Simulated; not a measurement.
The cell is the one relaxed in the Materials Project (mp-569250), not relaxed further here; entries there can be hypothetical.

Input and log of a run on VIr: DFT, PBE, all-electron LAPW, scalar-relativistic.

```yaml
crystal:
  lattice:
    - [2.8749152531, -3.3640518744, 0.0]
    - [2.8749152531, 3.3640518744, 0.0]
    - [0.0, 0.0, 2.81918853]
  atoms:
    - { symbol: V, position: [0.29704484, 0.29704484, 0.0] }
    - { symbol: V, position: [0.70295516, 0.70295516, 0.0] }
    - { symbol: Ir, position: [0.21653872, 0.78346128, 0.5] }
    - { symbol: Ir, position: [0.78346128, 0.21653872, 0.5] }
kpoints:
  mp_grid: { grid: [8, 8, 13] }
  band_path:
    path:
      - [0.0, 0.0, 0.0]
      - [-0.5, 0.5, 0.0]
      - [-0.4325848481, 0.5674151519, 0.0]
      - [0.4325848481, 0.4325848481, 0.0]
      - [0.0, 0.0, 0.0]
      - [0.0, 0.0, 0.5]
      - [0.4325848481, 0.4325848481, 0.5]
      - [-0.4325848481, 0.5674151519, 0.5]
      - [-0.5, 0.5, 0.5]
    npoints: 8
scf:
  occupations: { method: fermi_dirac, width: 0.05 }
hamiltonian:
  xc: pbe
  pseudopotentials: { kind: all_electron, lapw: { basis_error: 0.001 } }
output:
  forces: true
  stress: true
  eigenvalues: true
  populations: true
  dos: { projected: true, de: 0.2, e_range: [-14, 8] }
```

Output:

```
V: projections on atomic orbitals take those of the free atom 1s2 2s2 2p6 3s2 3p6 3d3 4s2, of charge +0.00 (hamiltonian.pseudopotentials.projection_atoms)
Ir: projections on atomic orbitals take those of the free atom 1s2 2s2 2p6 3s2 3p6 3d10 4s2 4p6 4d10 4f14 5s2 5p6 5d7 6s2, of charge +0.00 (hamiltonian.pseudopotentials.projection_atoms)
LAPW: plane waves up to 9.374 Å⁻¹, error target 1.0e-3 eV per atom; small_component_spin mean_spin; V in spheres of 1.167 Å, 19 of its electrons in bands, Dirac shells []; Ir in spheres of 1.268 Å, 47 of its electrons in bands, Dirac shells []
Engine: dft
Pseudopotentials: kind: all_electron
Pseudopotential: V, LAPW, valence charge 19, Koelling and Harmon's equation, gaussian nucleus
Pseudopotential: Ir, LAPW, valence charge 47, Koelling and Harmon's equation, gaussian nucleus
Functional definition: PBE
  parameter kappa = 0.804
  parameter beta = 0.06672455060314922
  exchange = pbe_x(kappa = kappa, mu = beta*pi^2/3)
  correlation = pbe_c(beta = beta)
Crystal: 4 atoms, lattice volume = 54.531 Å³
Basis set: ecut = 334.7788430096503 eV, 763 PW (Γ), exchange–correlation at level 2
Bands: 80, of which v1, the nominal top of the filled ones, is band 66 counted from 1 (65 counted from 0)
Symmetry: 8 space group operations
Space group: Cmmm (ITA 65), of the structure as read, at distance tolerance 3.8e-5 Å
k-points: 147 of 832
Non-local potential: V, projectors of the file, none
Non-local potential: Ir, projectors of the file, none
Initial density: superposition of atomic densities (chi_scale 0.1, normalization cell, long waves kept (reshape's long-wave potential 0.00 eV rms))
Initial wavefunctions: plane waves of lowest kinetic energy (no species holds an atomic orbital)
Functional: x = pbe(κ = 0.804, μ = 0.2195149727645171), c = pbe(β = 0.06672455060314922)
iter 1 solved again at ethr=9.01e-4 eV; its pass at ethr=1.00e-1 eV (dr2=1.19e0 eV) is discarded
SCF iter   1: F=—  HF=-1021719.224682 eV  |F-HF|=—  |Δ(HF+E_count)|=         —  Δρ=4.64e-2  dr2=1.19e0  ethr=9.01e-4  ⟨swp⟩=2.0  Hψ=70009  notcnv=0
preconditioner: auto → Kerker (q_TF=auto, 3.161 Å⁻¹)  [metal: Δε(μ)=0.020 eV  Ē_g=8.430 eV  σ=0.050 eV  W_gap=0.10  n_scr=34 (ndim 8)  ℏωp=26.6 eV  f_vac=0.000  D(μ)=1.44/eV (n_scr^D=8)]
SCF iter   2: F=—  HF=-1021718.385621 eV  |F-HF|=—  |Δ(HF+E_count)|=   8.39e-1  Δρ=2.20e-2  dr2=5.38e-1  ethr=9.01e-4  ⟨swp⟩=2.0  Hψ=35678  notcnv=0  defer=1
SCF iter   3: F=—  HF=-1021718.322926 eV  |F-HF|=—  |Δ(HF+E_count)|=   6.27e-2  Δρ=1.76e-2  dr2=2.26e-1  ethr=4.08e-4  ⟨swp⟩=2.0  Hψ=35469  notcnv=0
SCF iter   4: F=—  HF=-1021718.299776 eV  |F-HF|=—  |Δ(HF+E_count)|=   2.31e-2  Δρ=1.46e-2  dr2=2.87e-1  ethr=1.72e-4  ⟨swp⟩=2.0  Hψ=34071  notcnv=0
SCF iter   5: F=—  HF=-1021718.260486 eV  |F-HF|=—  |Δ(HF+E_count)|=   3.93e-2  Δρ=6.92e-3  dr2=6.37e-2  ethr=1.72e-4  ⟨swp⟩=2.0  Hψ=31369  notcnv=0
SCF iter   6: F=—  HF=-1021718.250873 eV  |F-HF|=—  |Δ(HF+E_count)|=         —  Δρ=2.49e-3  dr2=9.37e-3  ethr=4.82e-5  ⟨swp⟩=2.0  Hψ=34858  notcnv=0
the basis was enlarged: its passes take 1.1 MiB over the memory plan, 1 of 1 planned eigensolver slots
iter 7 solved again at ethr=3.08e-7 eV; its pass at ethr=7.10e-6 eV (dr2=4.07e-4 eV) is discarded
SCF iter   7: F=—  HF=-1021718.249191 eV  |F-HF|=—  |Δ(HF+E_count)|=   1.68e-3  Δρ=6.83e-4  dr2=4.06e-4  ethr=3.08e-7  ⟨swp⟩=2.0  Hψ=58408  notcnv=0
SCF iter   8: F=—  HF=-1021718.249113 eV  |F-HF|=—  |Δ(HF+E_count)|=   7.79e-5  Δρ=2.59e-4  dr2=4.67e-5  ethr=3.08e-7  ⟨swp⟩=2.0  Hψ=34488  notcnv=0
SCF iter   9: F=—  HF=-1021718.249106 eV  |F-HF|=—  |Δ(HF+E_count)|=   7.07e-6  Δρ=7.43e-5  dr2=3.87e-6  ethr=3.53e-8  ⟨swp⟩=2.0  Hψ=34486  notcnv=0
SCF iter  10: F=—  HF=-1021718.249104 eV  |F-HF|=—  |Δ(HF+E_count)|=   1.98e-6  Δρ=2.94e-5  dr2=3.73e-7  ethr=2.93e-9  ⟨swp⟩=2.0  Hψ=34486  notcnv=0
SCF iter  11: F=-1021718.249104 eV  HF=-1021718.249104 eV  |F-HF|=3.76e-8  |Δ(HF+E_count)|=   5.72e-8  Δρ=9.67e-6  dr2=5.36e-8  ethr=2.83e-10  ⟨swp⟩=2.0  Hψ=34487  notcnv=0
SCF 1 converged in 11 iterations: F = -1021718.249104 eV  dr2 = 5.36e-8
NSCF: frozen V_eff on 65 k-points
SCF converged after 11 iterations
Free energy (F): -1021718.249104 eV
Harris-Foulkes:  -1021718.249104 eV  (|F-HF|=3.76e-8)
Internal energy: -1021718.230096 eV  (E = F + TS)
E sigma→0 (E₀):  -1021718.239600 eV
Entropy (-TS):   -0.019008 eV (-4.752 meV/atom)
Fermi energy:    25.106649 eV
--- Per-component energies (eV) ---
  E_band       = -17597.063765
  E_kinetic    = 1149872.205736
  E_xc         = -21424.598329
  E_electrostatic = -2150165.837504  (all electrons and nuclei)
  E_smearing   = -0.019008  (= −TS)
  E_closure    = 0.000000  (closes the sum)
  E_atoms      = -1021680.853564  (free atoms, spherical and without spin; not in F)
  Σ components = -1021718.249104   (vs F -1021718.249104, Δ=0.00e0)
  Basis errors (estimates in eV, not in F): energy 3.2e-4 per atom: plane waves 2.8e-4 (1.5e-4 summed), levels above the bands 3.8e-105, relativity 4.5e-8, radial functions 4.3e-5, core shells 2.0e-7; eigenvalues (radial functions only) 1.4e-6; not estimated: angular momenta, meshes, grids; target (lapw.basis_error) 1.0e-3; muffin-tin radii V 1.167 Å, Ir 1.268 Å
--- Forces (eV/Å), atoms counted from 1 ---
  atom   1  V     -0.17089676     0.00000000     0.00000000
  atom   2  V      0.17089676    -0.00000000     0.00000000
  atom   3  Ir    -0.00000000     0.03773672     0.00000000
  atom   4  Ir     0.00000000    -0.03773672     0.00000000
  max |Σ_I F_I| component: 0.00e0 eV/Å
--- Stress (GPa, compression-positive) ---
        5.855039      -0.000000      -0.000000
       -0.000000       3.974494       0.000000
       -0.000000       0.000000       1.729088
  P = ⅓ Tr σ = 3.8529 GPa (38.529 kbar)
--- Band table (eV; the first three rows and the last of 147) ---
  k-point 0: bands = ["-472.1618", "-472.1618", "-472.1472", "-472.1472", "-472.0123", "-472.0123", "-465.4791", "-465.4791", "-465.4713", "-465.4713", "-465.4561", "-465.4561", "-260.0099", "-260.0099", "-259.9831", "-259.9831", "-259.9587", "-259.9587", "-259.9468", "-259.9468", "-259.9383", "-259.9383", "-67.2666", "-67.2542", "-39.2347", "-39.1022", "-31.6704", "-31.6698", "-31.6612", "-31.6602", "-31.6528", "-31.6508", "-31.6360", "-31.6358", "-31.6294", "-31.6291", "-31.6221", "-31.6210", "-31.5979", "-31.5976", "-24.2346", "-24.1867", "-24.0960", "-24.0408", "-24.0256", "-23.9983", "-13.2258", "-13.1398", "-13.0814", "-12.9671", "-12.8848", "-12.4855", "15.9546", "18.9847", "19.1718", "19.3275", "19.5509", "22.1554", "22.1930", "22.8512", "22.9562", "23.2803", "24.0208", "24.5775", "24.6637", "25.3265", "25.3481", "25.7799", "25.8293", "27.0224", "27.3173", "27.6940", "27.7782", "27.8486", "28.9311", "31.4667", "32.3141", "34.2721", "36.2484", "37.8713"]
  k-point 1: bands = ["-472.1618", "-472.1618", "-472.1472", "-472.1472", "-472.0123", "-472.0123", "-465.4791", "-465.4791", "-465.4713", "-465.4713", "-465.4561", "-465.4561", "-260.0099", "-260.0099", "-259.9831", "-259.9831", "-259.9587", "-259.9587", "-259.9468", "-259.9468", "-259.9383", "-259.9383", "-67.2659", "-67.2535", "-39.2329", "-39.1003", "-31.6706", "-31.6700", "-31.6611", "-31.6601", "-31.6527", "-31.6508", "-31.6360", "-31.6358", "-31.6294", "-31.6291", "-31.6221", "-31.6211", "-31.5979", "-31.5977", "-24.2324", "-24.1847", "-24.0941", "-24.0419", "-24.0392", "-24.0146", "-13.2249", "-13.1391", "-13.0809", "-12.9855", "-12.9015", "-12.4845", "16.1083", "19.1796", "19.2933", "19.4036", "19.5999", "21.9693", "22.1040", "22.8741", "22.8763", "23.2938", "23.9141", "24.5195", "24.5684", "25.3441", "25.4072", "25.4169", "25.7757", "26.9474", "27.4548", "27.8374", "27.8514", "28.0099", "29.1044", "31.6038", "32.6008", "34.3677", "35.5988", "38.0031"]
  k-point 2: bands = ["-472.1618", "-472.1618", "-472.1472", "-472.1472", "-472.0123", "-472.0123", "-465.4791", "-465.4791", "-465.4713", "-465.4713", "-465.4561", "-465.4561", "-260.0099", "-260.0099", "-259.9831", "-259.9831", "-259.9587", "-259.9587", "-259.9468", "-259.9468", "-259.9383", "-259.9383", "-67.2638", "-67.2514", "-39.2278", "-39.0952", "-31.6713", "-31.6707", "-31.6609", "-31.6599", "-31.6526", "-31.6506", "-31.6359", "-31.6358", "-31.6292", "-31.6289", "-31.6222", "-31.6211", "-31.5980", "-31.5977", "-24.2266", "-24.1790", "-24.0889", "-24.0868", "-24.0595", "-24.0349", "-13.2225", "-13.1373", "-13.0798", "-13.0362", "-12.9476", "-12.4819", "16.5492", "19.6038", "19.6143", "19.7380", "19.7751", "21.5140", "21.8616", "22.6711", "22.9186", "23.3148", "23.6279", "24.0660", "24.4048", "25.1839", "25.3224", "25.6388", "25.8164", "26.7617", "27.0172", "27.8171", "27.8561", "29.2378", "29.7223", "31.6267", "33.5898", "34.1492", "34.5419", "38.4458"]
  k-point 146: bands = ["-472.1618", "-472.1618", "-472.1472", "-472.1472", "-472.0123", "-472.0123", "-465.4791", "-465.4791", "-465.4713", "-465.4713", "-465.4561", "-465.4561", "-260.0099", "-260.0099", "-259.9831", "-259.9831", "-259.9587", "-259.9587", "-259.9468", "-259.9468", "-259.9383", "-259.9383", "-67.2496", "-67.2455", "-39.1989", "-39.0732", "-31.6740", "-31.6740", "-31.6597", "-31.6587", "-31.6520", "-31.6497", "-31.6361", "-31.6351", "-31.6287", "-31.6282", "-31.6222", "-31.6217", "-31.5982", "-31.5981", "-24.3019", "-24.2891", "-24.2129", "-24.1728", "-24.0490", "-24.0039", "-13.2485", "-13.1949", "-13.1520", "-13.1478", "-13.0284", "-12.4658", "18.9735", "19.1566", "19.1762", "19.3504", "20.4548", "20.7880", "21.8407", "21.8541", "23.6154", "24.6881", "24.7502", "25.0692", "25.6940", "25.8333", "26.1578", "26.4840", "27.0133", "27.0251", "27.7903", "27.7953", "27.8792", "27.9792", "28.1286", "28.8461", "32.5287", "33.4272", "35.6856", "37.2690"]
--- Löwdin populations: 4 sites ---
  site symbol       q [e]
     0      V     22.7933
     1      V     22.7933
     2     Ir     76.8855
     3     Ir     76.8855
  spilling = 0.003212 (of n_electrons = 200.000000)
```

Run time: the run behind this (4 atoms in its input) took 5.4 min on one thread (processor not recorded). The program was a development build.
